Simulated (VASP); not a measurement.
InAg under changes of volume

One of the cells (21.213 Å³/atom); the others are scaled copies at fixed shape and fractional positions:

```
In Ag
1.0
     3.48773    0.00000    0.00000
     0.00000    3.48773    0.00000
     0.00000    0.00000    3.48773
In Ag
1 1
Direct
  0.50000 0.50000 0.50000
  0.00000 0.00000 0.00000
```

The cell comes from a database or a generator and needn't be the stable form of this composition.

* Program: VASP 6.6.1
* Functional: PBE
* Potentials or basis: VASP PAW PBE potentials, release 64 (In_d, Ag)
* Cutoff: 520 eV
* k mesh: 8 × 8 × 8
* Occupations: fermi-dirac, width 0.05 eV
* Spin: no spin polarisation

```tsv
volume (Å³/atom)	energy over the lowest point (meV/atom)	pressure (GPa)
19.549	?	?
19.965	24.30	5.3
20.381	12.67	3.6
21.213	1.07	0.9
21.629	0.00	-0.1
22.045	1.55	-1.1
```

Question: What does the run at 19.549 Å³/atom give?

Answer: Energy over the lowest point 40.67 meV/atom; pressure 7.2 GPa.

Worked out: A Birch-Murnaghan fit of order 3 (a polynomial in V^(-2/3)) to the other rows has its minimum at 21.58 Å³/atom with B0 = V·E''(V) = 52 GPa and B' = 7.0. It gives 40.63 meV/atom at 19.549 Å³/atom, against the run's 40.67, and -dE/dV = 7.3 GPa, against 7.2.

Energies are extrapolated to zero smearing.

Run times: 6 timed runs behind this (PBE equation of state; inputs of 2 atoms) took 18 to 23 s of wall time each (median 19 s), on one MPI rank of Intel Xeon Platinum 8488C (Sapphire Rapids). Launch command: `mpirun -np 1 vasp_std > vasp.out`. The hosts were shared, so the times are rough.
